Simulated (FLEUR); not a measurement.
Crystal: CrB2.

```xyz
3
Lattice="2.9700 0.0000 0.0000 -1.4850 2.5721 0.0000 0.0000 0.0000 3.0700" Properties=species:S:1:pos:R:3 pbc="T T T"
Cr    0.0000    0.0000    0.0000
B     1.4850    0.8574    1.5350
B     0.0000    1.7147    1.5350
```

Base run:

```yaml
Program: FLEUR MaX-R8.1 (later development tree)
Functional: PBEsol
Potentials_or_basis: all-electron
Basis: FLAPW
Kmax: 4.83 1/bohr
k_mesh: 8 × 8 × 7
Occupations: fermi-dirac, width 0.05 eV
Spin: collinear spin, ferromagnetic start
Starting_moments: "[3.001, 0.0, 0.0] μB"
Hubbard_terms: Cr d U = 4 eV
```

Its results: band gap on the k mesh none (metal or under the smearing width); net moment 2.47 μB per cell; site moments Cr +2.69; B -0.08 μB.

**Question.** The run is repeated on the same cell with these changes: hubbard terms from Cr d U = 4 eV to Cr d U = 2 eV. What comes out?

**Answer.** Band gap on the k mesh none (metal or under the smearing width); net moment 2.08 μB per cell; site moments Cr +2.22; B -0.05 μB.

Caveats: a cell with one magnetic atom can't hold antiferromagnetic order, which such compounds often take; the U is typed as a test and isn't derived for this compound.

Time and hardware: of two timed runs behind this (PBEsol+U single point; inputs of 3 atoms), the shorter needed 99 s of wall time and the longer 1.8 min, on one thread of Arm Neoverse V1. Launch command: `inpgen -f crystal.txt -profile fastHighL; fleur_MPI`. The hosts were shared with other jobs.
